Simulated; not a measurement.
# All-electron card of NiTe₂

```
Ni Te
1.0
     3.86100    0.00000    0.00000
    -1.93050    3.34372    0.00000
     0.00000    0.00000    5.29700
Ni Te
1 2
Direct
  0.00000 0.00000 0.00000
  0.33333 0.66667 0.25000
  0.66667 0.33333 0.75000
```

Atoms are numbered in the order listed.

The conventional cell has a = 3.861 Å, b = 3.861 Å, c = 5.297 Å, α = 90.00°, β = 90.00°, γ = 120.00°. Ni (atom 1) is surrounded by 6 Te at 2.59 Å. Te (atom 2) is surrounded by 3 Ni at 2.59 Å.

The cell is COD entry 9009113, as deposited and not checked against the literature; nothing was relaxed. It differs from other determinations.

Spin–orbit coupling is left out, though it moves levels of the heavy atoms by tenths of an eV or more.

Methods: DFT, PBE, all-electron LAPW, scalar-relativistic; DFT, PBE, PAW with the program's default frozen-core files, scalar-relativistic.

For LAPW: a Γ-centred 12×12×8 k mesh, Fermi–Dirac smearing of 0.03 eV, basis error target 1 meV/atom, spin-polarised from start moments Ni1 1.5 μB (the moments died away, and the run ended non-magnetic). PAW takes a cutoff of 420 eV at this cell. The runs share mesh, smearing and spin set-up. Values come from LAPW unless marked.

- Pressure at this cell: 9.4 kbar
- Band gap: none: bands cross the Fermi level, a metal
- Stress xx, yy, zz (compression positive): 1.14, 1.14, 0.56 GPa
- Largest force: 0.077 eV/Å on Te2
- Density of states at the Fermi level (0.2 eV bin): 1.58 states/eV per cell
- Löwdin charges (with 0.31 e of the cell spilling out of the atomic basis, so their sizes and signs hang on that basis): Ni1 0.48, Te2 -0.08 e
- Bader charges (from the PAW run): Ni1 0.00, Te2 0.00 e
- Volume per atom: 22.79 Å³

Time and hardware: of two timed runs behind this (inputs of 3 atoms), the shorter needed 66 s of wall time and the longer 5.1 min, on one thread (processor not recorded). The program was a development build.
